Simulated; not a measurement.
The system is CuAu.

```
Au Cu
1.0
     2.81075    0.00000    0.00000
     0.00000    2.81075    0.00000
     0.00000    0.00000    3.68500
Au Cu
1 1
Direct
  0.00000 0.00000 0.00000
  0.50000 0.50000 0.50000
```

Base run:

* Program: an electronic-structure code
* Functional: PBEsol
* Potentials or basis: all-electron LAPW, scalar-relativistic
* Cutoff: 271 eV
* Density cutoff: 1086 eV
* Basis error allowed: 0.001 eV/atom
* k mesh: 9 × 9 × 7
* Occupations: fermi-dirac, width 0.05 eV
* Spin: no spin polarisation

Its results: pressure -4.0 GPa.

Task: After a change of settings the same cell gave: pressure -9.2 GPa. Which change was it?
A. potentials or basis from all-electron LAPW, scalar-relativistic to all-electron PAW datasets made for the crystal
B. functional from PBEsol to LDA
C. potentials or basis from all-electron LAPW, scalar-relativistic to all-electron LAPW, non-relativistic
D. functional from PBEsol to PBE

Result: B.

LDA binds more tightly than PBEsol, so the same cell stands under less pressure.

Not every run made on this cell is shown here.

Time and hardware: 7 timed runs behind this (inputs of 2 atoms) took 21 to 42 s of wall time each (median 33 s), on one thread of Arm Neoverse V1. The hosts were shared, so the times are rough. The program was a development build.
